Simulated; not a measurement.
Input, command and steps of a relaxation.

```yaml
crystal:
  lattice:
    - [5.9663508153, -3.5471053227, 0.0]
    - [5.9663508153, 3.5471053227, 0.0]
    - [-5.7673284433, 0.0, 6.1730483195]
  atoms:
    - { symbol: V, position: [0.0, 0.0, 0.5], spin: 1.91 }
    - { symbol: V, position: [0.259704, 0.259704, 0.50812032], spin: 1.66 }
    - { symbol: V, position: [0.740296, 0.740296, 0.49187968], spin: 1.66 }
    - { symbol: V, position: [0.71959874, 0.28040126, 0.0], spin: 1.63 }
    - { symbol: V, position: [0.28040126, 0.71959874, 0.0], spin: 1.63 }
    - { symbol: Se, position: [0.9640098, 0.45504444, 0.67181598] }
    - { symbol: Se, position: [0.0359902, 0.54495556, 0.32818402] }
    - { symbol: Se, position: [0.54495556, 0.0359902, 0.32818402] }
    - { symbol: Se, position: [0.45504444, 0.9640098, 0.67181598] }
    - { symbol: Se, position: [0.028878, 0.028878, 0.83203259] }
    - { symbol: Se, position: [0.971122, 0.971122, 0.16796741] }
    - { symbol: Se, position: [0.54887452, 0.54887452, 0.83006515] }
    - { symbol: Se, position: [0.45112548, 0.45112548, 0.16993485] }
basis:
  ecutwfc: 420
kpoints:
  mp_grid: { grid: [4, 4, 4] }
hamiltonian:
  xc: pbe
scf:
  occupations: { method: gaussian, width: 0.1 }
  lower_state_search: "off"
output:
  forces: true
  stress: true
  eigenvalues: true
  populations: true
magnetization:
  spin_polarized: true
relax:
  adjacent_minimum: "off"
  f_tol: 0.04
  max_steps: 70
  cell: { stress_tol: 0.4 }
```

```bash
dft run input.yaml --threads 8 --pin off --max-ram 20480MiB --backend cpu --events-out ev --progress --plain --runs-dir out
```

Theory: DFT PBE, scalar-relativistic, plane waves, PAW.

Of 7 frames 6 are shown, positions in Å and forces in eV/Å; the SCF threshold varies from step to step. Steps run on the plane waves of an earlier cell, with a Pulay correction in the pressure. The basis is chosen afresh for the last frame, the zero of the energies, and at times for earlier ones too; energy and pressure step there, also at an unchanged geometry.

```xyz
13
Lattice="5.9664 -3.5471 0.0000 5.9664 3.5471 0.0000 -5.7673 0.0000 6.1730" Properties=species:S:1:pos:R:3:forces:R:3 pbc="T T T" step=1 free_energy_over_end_meV_per_atom=20.32 pressure_GPa=0.23
V    -2.8837    0.0000    3.0865    0.0000    0.0000    0.0000
V     0.1685    0.0000    3.1367    0.0050    0.0000    0.4337
V     5.9969    0.0000    3.0364   -0.0050    0.0000   -0.4337
V     5.9664   -1.5579    0.0000    0.0000    0.2048    0.0000
V     5.9664    1.5579    0.0000    0.0000   -0.2048    0.0000
Se    4.5920   -1.8054    4.1472    0.0156    0.1589    0.0906
Se    1.5734    1.8054    2.0259   -0.0156   -0.1589   -0.0906
Se    1.5734   -1.8054    2.0259   -0.0156    0.1589   -0.0906
Se    4.5920    1.8054    4.1472    0.0156   -0.1589    0.0906
Se   -4.4540    0.0000    5.1362   -0.1734    0.0000   -0.1030
Se   10.6194    0.0000    1.0369    0.1734    0.0000    0.1030
Se    1.7623    0.0000    5.1240    0.0668    0.0000   -0.1581
Se    4.4031    0.0000    1.0490   -0.0668    0.0000    0.1581
13
Lattice="5.8526 -3.5834 -0.0159 5.8526 3.5834 -0.0159 -5.6738 0.0000 6.1977" Properties=species:S:1:pos:R:3:forces:R:3 pbc="T T T" step=2 free_energy_over_end_meV_per_atom=8.47 pressure_GPa=-0.07
V    -2.8369    0.0000    3.0989    0.0000    0.0000    0.0000
V     0.1766    0.0000    3.2615   -0.0030    0.0000    0.5225
V     5.8548    0.0000    2.9044    0.0030    0.0000   -0.5225
V     5.8526   -1.5261   -0.0159    0.0000   -0.0271    0.0000
V     5.8526    1.5261   -0.0159    0.0000    0.0271    0.0000
Se    4.4805   -1.7720    4.1398    0.0882   -0.2149    0.0231
Se    1.5509    1.7720    2.0262   -0.0882    0.2149   -0.0231
Se    1.5509   -1.7720    2.0262   -0.0882   -0.2149   -0.0231
Se    4.4805    1.7720    4.1398    0.0882    0.2149    0.0231
Se   -4.4808    0.0000    5.0995    0.1175    0.0000   -0.1297
Se   10.5121    0.0000    1.0665   -0.1175    0.0000    0.1297
Se    1.8050    0.0000    5.1675   -0.1233    0.0000   -0.0408
Se    4.2264    0.0000    0.9984    0.1233    0.0000    0.0408
13
Lattice="5.8247 -3.6331 -0.0487 5.8247 3.6331 -0.0487 -5.6809 0.0000 6.1874" Properties=species:S:1:pos:R:3:forces:R:3 pbc="T T T" step=3 free_energy_over_end_meV_per_atom=4.81 pressure_GPa=-0.03
V    -2.8404    0.0000    3.0937    0.0000    0.0000    0.0000
V     0.1832    0.0000    3.3945   -0.1373    0.0000   -0.1204
V     5.7855    0.0000    2.6954    0.1373    0.0000    0.1204
V     5.8247   -1.5200   -0.0487    0.0000   -0.4003    0.0000
V     5.8247    1.5200   -0.0487    0.0000    0.4003    0.0000
Se    4.4536   -1.7903    4.0747    0.0642   -0.2158   -0.0969
Se    1.5150    1.7903    2.0152   -0.0642    0.2158    0.0969
Se    1.5150   -1.7903    2.0152   -0.0642   -0.2158    0.0969
Se    4.4536    1.7903    4.0747    0.0642    0.2158   -0.0969
Se   -4.5534    0.0000    5.0079    0.1911    0.0000    0.2080
Se   10.5221    0.0000    1.0821   -0.1911    0.0000   -0.2080
Se    1.8173    0.0000    5.1923    0.0280    0.0000    0.0635
Se    4.1513    0.0000    0.8976   -0.0280    0.0000   -0.0635
13
Lattice="5.9187 -3.5898 0.0022 5.9187 3.5898 0.0022 -5.7191 0.0000 6.1147" Properties=species:S:1:pos:R:3:forces:R:3 pbc="T T T" step=4 free_energy_over_end_meV_per_atom=4.09 pressure_GPa=0.09
V    -2.8595    0.0000    3.0573    0.0000    0.0000    0.0000
V     0.1983    0.0000    3.4030    0.0777    0.0000   -0.2852
V     5.9201    0.0000    2.7160   -0.0777    0.0000    0.2852
V     5.9187   -1.5540    0.0022    0.0000    0.1420    0.0000
V     5.9187    1.5540    0.0022    0.0000   -0.1420    0.0000
Se    4.5851   -1.7831    4.0735   -0.0694    0.0795    0.1589
Se    1.5333    1.7831    2.0455    0.0694   -0.0795   -0.1589
Se    1.5333   -1.7831    2.0455    0.0694    0.0795   -0.1589
Se    4.5851    1.7831    4.0735   -0.0694   -0.0795    0.1589
Se   -4.5141    0.0000    5.0082   -0.1233    0.0000   -0.1618
Se   10.6325    0.0000    1.1108    0.1233    0.0000    0.1618
Se    1.8655    0.0000    5.1799   -0.0746    0.0000   -0.0659
Se    4.2529    0.0000    0.9391    0.0746    0.0000    0.0659
13
Lattice="5.9020 -3.6214 -0.0464 5.9020 3.6214 -0.0464 -5.7531 0.0000 6.1306" Properties=species:S:1:pos:R:3:forces:R:3 pbc="T T T" step=5 free_energy_over_end_meV_per_atom=0.10 pressure_GPa=0.11
V    -2.8766    0.0000    3.0653    0.0000    0.0000    0.0000
V     0.1574    0.0000    3.3266   -0.0241    0.0000    0.0132
V     5.8935    0.0000    2.7113    0.0241    0.0000   -0.0132
V     5.9020   -1.5403   -0.0464    0.0000   -0.0336    0.0000
V     5.9020    1.5403   -0.0464    0.0000    0.0336    0.0000
Se    4.5254   -1.7998    4.0289   -0.0040   -0.0233   -0.0126
Se    1.5255    1.7998    2.0089    0.0040    0.0233    0.0126
Se    1.5255   -1.7998    2.0089    0.0040   -0.0233    0.0126
Se    4.5254    1.7998    4.0289   -0.0040    0.0233   -0.0126
Se   -4.5597    0.0000    5.0166    0.0148    0.0000    0.0102
Se   10.6106    0.0000    1.0212   -0.0148    0.0000   -0.0102
Se    1.8050    0.0000    5.1224    0.0213    0.0000    0.0406
Se    4.2460    0.0000    0.9155   -0.0213    0.0000   -0.0406
13
Lattice="5.9126 -3.6151 -0.0397 5.9126 3.6151 -0.0397 -5.7564 0.0000 6.1383" Properties=species:S:1:pos:R:3:forces:R:3 pbc="T T T" step=7 free_energy_over_end_meV_per_atom=0.00 pressure_GPa=-0.04
V    -2.8782    0.0000    3.0691    0.0000    0.0000    0.0000
V     0.1636    0.0000    3.3399    0.0116    0.0000    0.0000
V     5.9051    0.0000    2.7190   -0.0116    0.0000    0.0000
V     5.9126   -1.5426   -0.0397    0.0000    0.0060    0.0000
V     5.9126    1.5426   -0.0397    0.0000   -0.0060    0.0000
Se    4.5389   -1.7986    4.0449    0.0039    0.0047   -0.0072
Se    1.5299    1.7986    2.0141   -0.0039   -0.0047    0.0072
Se    1.5299   -1.7986    2.0141   -0.0039    0.0047    0.0072
Se    4.5389    1.7986    4.0449    0.0039   -0.0047   -0.0072
Se   -4.5643    0.0000    5.0186    0.0026    0.0000   -0.0081
Se   10.6331    0.0000    1.0404   -0.0026    0.0000    0.0081
Se    1.8141    0.0000    5.1420   -0.0152    0.0000   -0.0091
Se    4.2546    0.0000    0.9170    0.0152    0.0000    0.0091
```

It took 69 s on 8 threads of Intel(R) Xeon(R) 6975P-C (Granite Rapids) (shared host), peak memory 2.3 GiB.

The k mesh is coarse. Moments started parallel, and an antiferromagnetic order may lie lower.